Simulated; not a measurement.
The cell is Rb₃YP₂O₈ (P-3m1) from a database structure; cell and atoms were relaxed with r2SCAN. The symmetry is P-3m1 (No. 164, trigonal); conventional cell a = 5.701 Å, c = 8.087 Å, 16.26 Å³ an atom. Rb is surrounded by 7 O at 2.72–2.95 Å; Rb is surrounded by 12 O at 3.30–3.36 Å; Y is surrounded by 6 O at 2.24 Å; P is surrounded by 4 O at 1.51–1.55 Å; O is surrounded by 1 P at 1.51 Å and 4 Rb at 2.72–3.36 Å; O is surrounded by 1 P at 1.55 Å and 1 Y at 2.24 Å and 3 Rb at 2.95–3.30 Å.

3 runs of a PAW code on this cell differ in the functional (and in the settings that go with it). Levels are in eV from each run's valence top; v1 is the last filled band, c1 the first empty one.

Run A, mean stress 0.0 GPa (compression positive):
```
point     v5     v3     v1    c1    c2    c3
    Γ  -0.37  -0.23  -0.16  5.55  5.95  6.32
    M  -0.79  -0.34  -0.05  6.32  6.73  6.97
    K  -1.03  -0.24  -0.04  6.71  6.71  6.80
    A  -0.44  -0.37   0.00  6.15  6.28  6.28
```

Run B, mean stress +3.5 GPa (compression positive):
```
point     v5     v3     v1    c1    c2    c3
    Γ  -0.35  -0.23  -0.15  4.87  5.32  5.69
    M  -0.77  -0.33  -0.05  5.69  6.10  6.35
    K  -1.02  -0.24  -0.04  6.09  6.09  6.18
    A  -0.43  -0.35   0.00  5.51  5.66  5.66
```

Run C, mean stress -0.1 GPa (compression positive):
```
point     v5     v3     v1    c1    c2    c3
    Γ  -0.38  -0.24  -0.17  7.28  7.86  8.27
    M  -0.83  -0.36  -0.05  8.27  8.67  8.97
    K  -1.08  -0.25  -0.04  8.69  8.69  8.78
    A  -0.46  -0.38   0.00  8.09  8.13  8.23
```

Problem. Match the runs to PBE, r2SCAN, PBE0.

Solution. A is r2SCAN, B is PBE, C is PBE0. In order of the gap: PBE 4.87, r2SCAN 5.55, PBE0 7.28 eV.

Spin-unpolarised throughout; all numbers are computed.

The stress of a hybrid is loosely converged in these runs.

The meshes of the hybrids are coarse, so their gaps aren't converged to the digits shown.

Wall time of the runs with 14 atoms in the input: r2SCAN single point, 4.8 s; PBE band structure, 5.8 s; r2SCAN relaxation, 10 s; PBE relaxation, 14 s; PBE0 single point, 79 s. They ran on one NVIDIA H100 GPU, with 2 threads of AMD EPYC 7R13 (Zen 3). The times give a sense of scale, and aren't a controlled comparison. The hosts were shared with other jobs. The program was a development build.
